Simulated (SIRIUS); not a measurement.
# Ta2C (P-3m1) in SIRIUS: reference runs

Aim: a first look at Ta2C with PBEsol, on the cell as given and on a disturbed one.

Program: SIRIUS, more than one build. These are calculated values, not measurements. Logs are shortened: lines on timing, memory, paths and dates and some standing lists are left out, and cuts for length are marked. The log counts tension as positive stress, the text compression.

### Step 1. Starting point

The structure is trigonal, space group P-3m1 (No. 164). Conventional cell: a = 3.106 Å, b = 3.106 Å, c = 4.946 Å, α = 90.00°, β = 90.00°, γ = 120.00°. Ta (site symmetry 3m) has 3 C at 2.18 Å as nearest neighbours. Around C (site symmetry -3m) lie 6 Ta at 2.18 Å.

### Step 2. Single point, PBEsol

Input file sirius.json:

```json
{
  "control": {
    "processing_unit": "cpu",
    "verbosity": 2,
    "num_bands_to_print": 23,
    "print_forces": true,
    "print_stress": true
  },
  "parameters": {
    "electronic_structure_method": "pseudopotential",
    "xc_functionals": ["XC_GGA_X_PBE_SOL", "XC_GGA_C_PBE_SOL"],
    "gk_cutoff": 9.1,
    "pw_cutoff": 18.2,
    "ngridk": [10, 10, 6],
    "shiftk": [0, 0, 0],
    "smearing": "fermi_dirac",
    "smearing_width": 0.0018374661,
    "num_bands": 23,
    "num_mag_dims": 0,
    "num_dft_iter": 100,
    "energy_tol": 1e-08,
    "density_tol": 1e-06
  },
  "iterative_solver": {
    "type": "davidson",
    "min_tolerance": 1e-09,
    "tolerance_scale": [0.1, 0.25]
  },
  "mixer": {
    "type": "anderson",
    "beta": 0.7,
    "max_history": 8
  },
  "settings": {
    "tol_ne": 1e-10,
    "pseudo_grid_cutoff": 6.5
  },
  "unit_cell": {
    "lattice_vectors": [
      [1.0, 0.0, 0.0],
      [-0.5, 0.86602540378, 0.0],
      [0.0, 0.0, 1.59258186033]
    ],
    "lattice_vectors_scale": 5.8693003705,
    "atom_coordinate_units": "lattice",
    "atom_types": ["Ta", "C"],
    "atom_files": {
      "C": "C.json",
      "Ta": "Ta.json"
    },
    "atoms": {
      "Ta": [
        [0.6666666667, 0.3333333333, 0.74799],
        [0.3333333333, 0.6666666667, 0.25201]
      ],
      "C": [
        [0.0, 0.0, 0.0]
      ]
    }
  }
}
```

Potentials or basis: PseudoDojo 0.4.1 PBEsol standard (scalar relativistic).

The run is started by

```
$ upf_to_json C.upf
$ upf_to_json Ta.upf
$ OMP_NUM_THREADS=1 sirius.scf --input=sirius.json --output=out.json --task=0
```

Output:

```text
[info] SIRIUS version : 7.10.0
[info] number of MPI ranks           : 1
[info] MPI grid                      : 1 1
[info] maximum number of OMP threads : 1
[fft] FFT context for density and potential
[fft] =====================================
[fft]   comm size                             : 1
[fft]   plane wave cutoff                     : 18.2
[fft]   grid size                             : 40 40 60   total : 96000
[fft]   grid limits                           : -19 20   -19 20   -29 30
[fft]   number of G-vectors within the cutoff : 14122
[fft]   local number of G-vectors             : 14122
[fft]   number of G-shells                    : 1473
[fft] FFT context for coarse grid
[fft] =====================================
[fft]   comm size                             : 1
[fft]   plane wave cutoff                     : 18.2
[fft]   grid size                             : 40 40 60   total : 96000
[fft]   grid limits                           : -19 20   -19 20   -29 30
[fft]   number of G-vectors within the cutoff : 14122
[fft]   local number of G-vectors             : 14122
[fft]   number of G-shells                    : 1473
[unit cell] lattice vectors
[unit cell]   a1 :       5.8693003705      0.0000000000      0.0000000000
[unit cell]   a2 :      -2.9346501853      5.0829632233      0.0000000000
[unit cell]   a3 :       0.0000000000      0.0000000000      9.3473413029
[unit cell] reciprocal lattice vectors
[unit cell]   b1 :       1.0705169118      0.6180632272     -0.0000000000
[unit cell]   b2 :       0.0000000000      1.2361264544      0.0000000000
[unit cell]   b3 :       0.0000000000     -0.0000000000      0.6721895674
[unit cell] unit cell volume :       278.86332657 [a.u.^3]
[unit cell] 1/sqrt(omega)    :         0.05988310
[unit cell] MT volume        :         0.00000000 ( 0.00%)
[unit cell] IT volume        :       278.86332657 (100.00%)
[unit cell] number of atom types : 2
[unit cell] type id : 0 symbol : Ta mt_radius :  14.310000 num_atoms : 2
[unit cell] type id : 1 symbol :  C mt_radius :  12.470000 num_atoms : 1
[unit cell] total number of atoms : 3
[unit cell] number of symmetry classes : 2
[unit cell] number of PAW atoms : 0
[unit cell] atom id  type id  class id             position                      vector_field
[unit cell] ------------------------------------------------------------------------------------------
[unit cell]      0        0        0      0.66667   0.33333   0.74799      0.00000   0.00000   0.00000
[... 337 lines left out ...]
[find] Total energy                   :    -136.24150951 (Ha),    -272.48301903 (Ry)
[find] Free energy (E-TS)             :    -136.24177072 (Ha),    -272.48354143 (Ry)
[find] band gap (eV)                  :       0.00000000
[find] Efermi                         :       0.66934597
[find] iteration : 11, RMS : 8.271423007272e-08, energy difference : 8.666347639519e-10
[find] Hartree energy of density residual : 2.341132838243e-12
[find] bands are converged : true
[find] iterative solver converged : true
[find] converged after 12 SCF iterations!
[find] Charges and magnetic moments
[find] --------------------------------------------------------------------------------
[find] total charge          : 30.000000
[find] Energy
[find] --------------------------------------------------------------------------------
[find] valence_eval_sum               :      -7.35664109
[find] <rho|V^{XC}>                   :     -22.74237231
[find] <rho|E^{XC}>                   :     -31.54896084
[find] <mag|B^{XC}>                   :       0.00000000
[find] <rho|V^{H}>                    :      31.56140976
[find] one-electron contribution      :     -16.17567854 (Ha),     -32.35135708 (Ry)
[find] hartree contribution           :      15.78070488
[find] xc contribution                :     -31.54896084
[find] ewald contribution             :    -104.29757283
[find] PAW contribution               :       0.00000000
[find] smearing (-TS)                 :      -0.00026120
[find] SCF correction                 :      -0.00000218
[find] Total energy                   :    -136.24150951 (Ha),    -272.48301903 (Ry)
[find] Free energy (E-TS)             :    -136.24177072 (Ha),    -272.48354143 (Ry)
[find] band gap (eV)                  :       0.00000000
[find] Efermi                         :       0.66934597
[ground_state] === stress tensor components [kbar] ===
[ground_state] === stress_kin ===
[ground_state] -26871.785754    0.000000   -0.000000
[ground_state]     0.000000-26871.785755    0.000000
[ground_state]    -0.000000    0.000000-26984.901267
[ground_state] === stress_har ===
[ground_state] -6032.755245   -0.000000    0.000000
[ground_state]    -0.000000-6032.755245   -0.000000
[ground_state]     0.000000   -0.000000-4583.659974
[ground_state] === stress_ewald ===
[ground_state] 36079.174518   -0.000000    0.000000
[ground_state]    -0.00000036079.174518    0.000000
[ground_state]     0.000000    0.00000037879.072132
[ground_state] === stress_vloc ===
[ground_state]  2842.939034   -0.000000   -0.000000
[ground_state]    -0.000000 2842.939034    0.000000
[ground_state]    -0.000000    0.000000 -274.683713
[ground_state] === stress_xc ===
[ground_state] -9174.995964    0.000000   -0.000000
[ground_state]     0.000000-9174.995964    0.000000
[ground_state]    -0.000000    0.000000-9176.831392
[ground_state] === stress_core ===
[ground_state] 16740.903265   -0.000000    0.000000
[ground_state]    -0.00000016740.903265   -0.000000
[ground_state]     0.000000   -0.00000016743.207373
[ground_state] === stress_nonloc ===
[ground_state] -13555.313165    0.000000    0.000000
[ground_state]     0.000000-13555.313165   -0.000000
[ground_state]     0.000000   -0.000000-13566.147934
[ground_state] === stress_us_nl ===
[ground_state] -13555.313165    0.000000    0.000000
[ground_state]     0.000000-13555.313165   -0.000000
[ground_state]     0.000000   -0.000000-13566.147934
[ground_state] === stress_total ===
[ground_state]    28.166688   -0.000000   -0.000000
[ground_state]    -0.000000   28.166688    0.000000
[ground_state]    -0.000000    0.000000   36.055224
[ground_state] ==== total Forces in Ha/bohr =====
[ground_state] atom:    0, force:      -0.0000000      0.0000000     -0.0000607
[ground_state] atom:    1, force:       0.0000000     -0.0000000      0.0000607
[ground_state] atom:    2, force:       0.0000000      0.0000000      0.0000000
[ground_state] ==== ultrasoft contribution from Qij =====
[ground_state] atom:    0, force:       0.0000000      0.0000000      0.0000000
[ground_state] atom:    1, force:       0.0000000      0.0000000      0.0000000
[ground_state] atom:    2, force:       0.0000000      0.0000000      0.0000000
[ground_state] ==== non-local contribution from Beta-projector =====
[ground_state] atom:    0, force:      -0.0000000      0.0000000      0.0065620
[ground_state] atom:    1, force:       0.0000000     -0.0000000     -0.0065620
[ground_state] atom:    2, force:       0.0000000      0.0000000      0.0000000
[ground_state] ==== contribution from local potential =====
[ground_state] atom:    0, force:       0.0000000     -0.0000000      3.6932478
[ground_state] atom:    1, force:      -0.0000000      0.0000000     -3.6932478
[ground_state] atom:    2, force:       0.0000000      0.0000000      0.0000000
[ground_state] ==== contribution from core density =====
[ground_state] atom:    0, force:      -0.0000000      0.0000000      0.0027515
[ground_state] atom:    1, force:       0.0000000      0.0000000     -0.0027515
[ground_state] atom:    2, force:       0.0000000      0.0000000      0.0000000
[ground_state] ==== Ewald forces from ions =====
[ground_state] atom:    0, force:       0.0000000      0.0000000     -3.7026196
[ground_state] atom:    1, force:      -0.0000000      0.0000000      3.7026196
[ground_state] atom:    2, force:       0.0000000      0.0000000      0.0000000
[~DFT_ground_state] local op. applied: 48131
[~DFT_ground_state] evp. work count: 8577.41
[~DFT_ground_state] number of iterative solver steps: 2814
```

Wall time 2.3 min (1 thread of Arm Neoverse V2, shared host); peak memory 0.82 GiB.

Results:

| Item | Value |
| --- | --- |
| Free energy | -3707.3274 eV |
| Pressure | -3.1 GPa |
| Largest force | 0.003 eV/Å |
| Band gap on the k mesh | none (metal or under the smearing width) |

Forces in eV/Å, atoms in the order of the input:
```
Ta   0.000  0.000 -0.003
Ta   0.000  0.000  0.003
C    0.000  0.000  0.000
```

### Step 3. Single point, PBEsol (atoms moved at random, drawn with an rms of 0.05 Å)

Changes to sirius.json since step 2:

```diff
@@ -25,4 +25,3 @@
     "type": "davidson",
-    "min_tolerance": 1e-09,
-    "tolerance_scale": [0.1, 0.25]
+    "min_tolerance": 1e-10
   },
@@ -52,7 +51,7 @@
       "Ta": [
-        [0.6666666667, 0.3333333333, 0.74799],
-        [0.3333333333, 0.6666666667, 0.25201]
+        [0.678654, 0.341423, 0.751769],
+        [0.329861, 0.666212, 0.259168]
       ],
       "C": [
-        [0.0, 0.0, 0.0]
+        [0.010999, -0.00045, 0.005995]
       ]
```

Potentials or basis: PseudoDojo 0.4.1 PBEsol standard (scalar relativistic).

The run is started by

```
$ upf_to_json C.upf
$ upf_to_json Ta.upf
$ OMP_NUM_THREADS=1 sirius.scf --input=sirius.json --output=out.json --task=0
```

Output:

```text
[info] SIRIUS version : 7.12.0
[info] number of MPI ranks           : 1
[info] MPI grid                      : 1 1
[info] maximum number of OMP threads : 1
[fft] FFT context for density and potential
[fft] =====================================
[fft]   comm size                             : 1
[fft]   plane wave cutoff                     : 18.2
[fft]   grid size                             : 40 40 60   total : 96000
[fft]   grid limits                           : -19 20   -19 20   -29 30
[fft]   number of G-vectors within the cutoff : 14122
[fft]   local number of G-vectors             : 14122
[fft]   number of G-shells                    : 1473
[fft] FFT context for coarse grid
[fft] =====================================
[fft]   comm size                             : 1
[fft]   plane wave cutoff                     : 18.2
[fft]   grid size                             : 40 40 60   total : 96000
[fft]   grid limits                           : -19 20   -19 20   -29 30
[fft]   number of G-vectors within the cutoff : 14122
[fft]   local number of G-vectors             : 14122
[fft]   number of G-shells                    : 1473
[unit cell] lattice vectors
[unit cell]   a1 :       5.8693003705      0.0000000000      0.0000000000
[unit cell]   a2 :      -2.9346501853      5.0829632233      0.0000000000
[unit cell]   a3 :       0.0000000000      0.0000000000      9.3473413029
[... 412 lines left out ...]
[ground_state] === stress_vloc ===
[ground_state]  2482.385099  -70.938913  161.582644
[ground_state]   -70.938913 2579.268617   96.080623
[ground_state]   161.582644   96.080623  127.229376
[ground_state] === stress_xc ===
[ground_state] -9175.791274    0.089409   -0.162230
[ground_state]     0.089409-9175.909799   -0.095069
[ground_state]    -0.162230   -0.095069-9177.868461
[ground_state] === stress_core ===
[ground_state] 16740.272142   -0.412989    0.458139
[ground_state]    -0.41298916740.812950    0.272012
[ground_state]     0.458139    0.27201216742.972704
[ground_state] === stress_nonloc ===
[ground_state] -13556.652124   -0.357355    0.250200
[ground_state]    -0.357355-13556.134983    0.158689
[ground_state]     0.250200    0.158689-13567.948304
[ground_state] === stress_us_nl ===
[ground_state] -13556.652124   -0.357355    0.250200
[ground_state]    -0.357355-13556.134983    0.158689
[ground_state]     0.250200    0.158689-13567.948304
[ground_state] === stress_total ===
[ground_state]    30.696426   -0.377174   -9.674309
[ground_state]    -0.377174   31.917569   -5.741091
[ground_state]    -9.674309   -5.741091   41.800273
[ground_state] ==== total Forces in Ha/bohr =====
[ground_state] atom:    0, force:       0.0013115     -0.0042851      0.0049411
[ground_state] atom:    1, force:       0.0082466     -0.0000064     -0.0039016
[ground_state] atom:    2, force:      -0.0095584      0.0042917     -0.0010390
[ground_state] ==== ultrasoft contribution from Qij =====
[ground_state] atom:    0, force:       0.0000000      0.0000000      0.0000000
[ground_state] atom:    1, force:       0.0000000      0.0000000      0.0000000
[ground_state] atom:    2, force:       0.0000000      0.0000000      0.0000000
[ground_state] ==== non-local contribution from Beta-projector =====
[ground_state] atom:    0, force:       0.0002120     -0.0010453      0.0078577
[ground_state] atom:    1, force:       0.0019922      0.0000474     -0.0074246
[ground_state] atom:    2, force:      -0.0109941      0.0049986     -0.0012878
[ground_state] ==== contribution from local potential =====
[ground_state] atom:    0, force:       0.0139167      0.0496359      3.4659128
[ground_state] atom:    1, force:      -0.0889064     -0.0142553     -3.4747710
[ground_state] atom:    2, force:       0.0823073     -0.0387152      0.0095585
[ground_state] ==== contribution from core density =====
[ground_state] atom:    0, force:      -0.0001789     -0.0004897      0.0030831
[ground_state] atom:    1, force:       0.0008654      0.0001893     -0.0030248
[ground_state] atom:    2, force:       0.0007855     -0.0003655      0.0000968
[ground_state] ==== Ewald forces from ions =====
[ground_state] atom:    0, force:      -0.0126383     -0.0523860     -3.4719105
[ground_state] atom:    1, force:       0.0942953      0.0140122      3.4813167
[ground_state] atom:    2, force:      -0.0816570      0.0383738     -0.0094062
[~DFT_ground_state] local op. applied: 224962
[~DFT_ground_state] evp. work count: 39540.4
[~DFT_ground_state] number of iterative solver steps: 9191
```

Run time: 5.6 min. Hardware: 1 thread of Intel Xeon 6975P-C (Granite Rapids), shared host; peak memory 2.8 GiB.

Results:

```
Free energy            : -3707.3130 eV
Pressure               : -3.5 GPa
Largest force          : 0.541 eV/Å
Band gap on the k mesh : none (metal or under the smearing width)
```

Forces on the atoms (eV/Å):
```
Ta   0.067 -0.220  0.254
Ta   0.424  0.000 -0.201
C   -0.492  0.221 -0.053
```
